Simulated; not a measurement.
Relaxed (110) slab cut from TlF (space group I4/mmm (No. 139)); the slab's formula is TlF, its outer planes TlF (top) and TlF (bottom):

```xyz
10
Lattice="4.0225 0.0000 0.0000 0.0027 4.0225 0.0000 0.0000 0.0000 26.3735" Properties=species:S:1:pos:R:3 pbc="T T T"
Tl    2.0126    2.0113    7.2595
F     0.0000    0.0000    7.6431
Tl    0.0000    0.0000   10.1546
F     2.0126    2.0113    9.7892
Tl    2.0126    2.0113   13.1868
F     0.0000    0.0000   13.1868
Tl    0.0000    0.0000   16.2189
F     2.0126    2.0113   16.5844
Tl    2.0126    2.0113   19.1140
F     0.0000    0.0000   18.7304
```

These are results of DFT PBE, scalar-relativistic, plane waves, PAW, not measurements. Cutoff 420 eV; k points 7×7×1 on the computed 10-atom cell (Γ-centred); Gaussian smearing, width 0.05 eV; no spin polarisation. A dipole correction removes the field between periodic images along c.

The potential is the smooth part; its values at the atoms depend on the PAW datasets.

Q: How does the plane-averaged electrostatic potential energy of an electron run along c, counted from the top of the valence band?

A: z (Å), V (eV) and a bar:
```
     2.34       5.46 ##############################
     2.64       5.46 ##############################
     2.93       5.46 ##############################
     3.22       5.46 ##############################
     3.52       5.46 ##############################
     3.81       5.46 ##############################
     4.10       5.46 ##############################
     4.40       5.45 ##############################
     4.69       5.44 ##############################
     4.98       5.41 ##############################
     5.27       5.35 ##############################
     5.57       5.20 #############################
     5.86       4.86 #############################
     6.15       4.06 ###########################
     6.45       1.90 ######################
     6.74      -1.46 ##############
     7.03      -4.08 ########
     7.33      -6.44 ###
     7.62      -6.35 ###
     7.91      -2.89 ###########
     8.21       2.18 ######################
     8.50       4.42 ############################
     8.79       4.66 ############################
     9.08       3.70 ##########################
     9.38      -0.53 ################
     9.67      -5.25 #####
     9.96      -6.90 ##
    10.26      -5.48 #####
    10.55      -2.72 ###########
    10.84       0.25 ##################
    11.14       3.09 #########################
    11.43       4.13 ###########################
    11.72       4.33 ###########################
    12.01       3.89 ##########################
    12.31       2.22 #######################
    12.60      -1.76 #############
    12.89      -6.10 ####
    13.19      -7.64
    13.48      -6.10 ####
    13.77      -1.76 #############
    14.07       2.22 #######################
    14.36       3.89 ##########################
    14.65       4.33 ###########################
    14.94       4.13 ###########################
    15.24       3.09 #########################
    15.53       0.25 ##################
    15.82      -2.72 ###########
    16.12      -5.48 #####
    16.41      -6.90 ##
    16.70      -5.25 #####
    17.00      -0.53 ################
    17.29       3.70 ##########################
    17.58       4.66 ############################
    17.88       4.42 ############################
    18.17       2.18 ######################
    18.46      -2.89 ###########
    18.75      -6.35 ###
    19.05      -6.44 ###
    19.34      -4.08 ########
    19.63      -1.46 ##############
    19.93       1.90 ######################
    20.22       4.06 ###########################
    20.51       4.86 #############################
    20.81       5.20 #############################
    21.10       5.35 ##############################
    21.39       5.41 ##############################
    21.68       5.44 ##############################
    21.98       5.45 ##############################
    22.27       5.46 ##############################
    22.56       5.46 ##############################
    22.86       5.46 ##############################
    23.15       5.46 ##############################
    23.44       5.46 ##############################
    23.74       5.46 ##############################
    24.03       5.46 ##############################
```

The vacuum level lies 5.46 eV above the top of the valence band.

Spin-orbit coupling is left out, which matters for the bands of heavy elements.

Wall times: PBE cell relaxation (2 atoms), 30 s on one thread of Intel Xeon Platinum 8375C (Ice Lake); PBE relaxation (10 atoms), 4.7 min on one thread (processor not recorded). Each time covers all that its run computed. Some hosts were shared with other jobs. The program was a development build.
